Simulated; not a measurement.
**InPS₄: do energies and stresses tell the same story?**

All numbers below come from DFT PBE, scalar-relativistic, plane waves, PAW.

Settings: cutoff 420 eV, Γ-centred mesh 8×8×8 on the computed 6-atom cell, Gaussian smearing of 0.02 eV; no spin polarisation.

Relaxed cell: I-4, a = 5.852 Å, b = 5.852 Å, c = 9.157 Å, α = 90.00°, β = 90.00°, γ = 90.00°, 6 atoms in the primitive cell. Whether it is the stable form of this composition wasn't checked.

Energies at zero smearing and pressures from the stress tensor, at volumes with shape and atoms relaxed:
| V (Å³/atom) | E − E(first) (meV/atom) | P (GPa) |
| --- | --- | --- |
| 23.000 | 0.00 | 3.048 |
| 23.784 | -12.22 | 2.025 |
| 24.568 | -20.08 | 1.217 |
| 25.352 | -24.39 | 0.562 |
| 26.136 | -25.79 | 0.022 |
| 26.920 | -24.79 | -0.413 |
| 27.704 | -21.85 | -0.778 |
| 28.750 | -15.43 | -1.176 |

Problem. Check P = −dE/dV between neighbouring volumes, and get the bulk modulus from the pressures alone.

Solution. With 1 eV/Å³ = 160.2 GPa:
| middle V (Å³/atom) | −ΔE/ΔV (GPa) | mean P (GPa) |
| --- | --- | --- |
| 23.392 | 2.498 | 2.536 |
| 24.176 | 1.606 | 1.621 |
| 24.960 | 0.879 | 0.889 |
| 25.744 | 0.286 | 0.292 |
| 26.528 | -0.203 | -0.195 |
| 27.312 | -0.600 | -0.596 |
| 28.227 | -0.984 | -0.977 |

The two differ by 0.039 GPa at most. The mean of two end pressures misses the average over a step by about ΔV² P″/12, up to 0.018 GPa here; with that taken off 0.021 GPa remains. Around V = 26.136 Å³/atom, the two neighbours give B = −V ΔP/ΔV = 26.136 × 0.975 / 1.568 = 16.2 GPa, against B0 = 16.1 GPa from the Birch–Murnaghan fit of the energies.

Cost: 9 runs of about 15 core-minutes in all, on Intel Xeon Platinum 8488C (Sapphire Rapids) (shared hosts).